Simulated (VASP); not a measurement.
The system is ZnCdSe2.

```
Cd Se Zn
1.0
     4.15045    0.00000    0.00000
     0.00000    4.15045    0.00000
     0.00000    0.00000    5.96197
Cd Se Zn
1 2 1
Direct
  0.00000 0.00000 0.00000
  0.50000 0.00000 0.27392
  0.00000 0.50000 0.72608
  0.50000 0.50000 0.50000
```

The cell comes from a database or a generator and needn't be the stable form of this composition.

Base run:

- Program: VASP 6.6.1
- Functional: HSE(alpha, omega)
- Potentials or basis: VASP PAW PBE potentials, release 64 (Cd, Se, Zn)
- Cutoff: 520 eV
- k mesh: 4 × 4 × 3
- Occupations: fermi-dirac, width 0.05 eV
- Spin: no spin polarisation

Its results: band gap on the k mesh 1.39 eV, direct; pressure 1.2 GPa; largest force 0.050 eV/Å.

Problem. The run is repeated on the same cell with these changes: share of exact exchange from 0.15 to 0.25. What comes out?

Solution. Band gap on the k mesh 1.82 eV, direct; pressure 0.7 GPa; largest force 0.075 eV/Å.

Caveats: the PAW data sets were made with another functional, which shifts forces and pressure a little.

Time and hardware: two timed runs behind this (HSE(alpha single point; inputs of 4 atoms) took 11 min of wall time each, on one MPI rank of Intel Xeon 6975P-C (Granite Rapids). Launch command: `mpirun -np 1 vasp_std > vasp.out`. The hosts were shared with other jobs, which can slow a run.
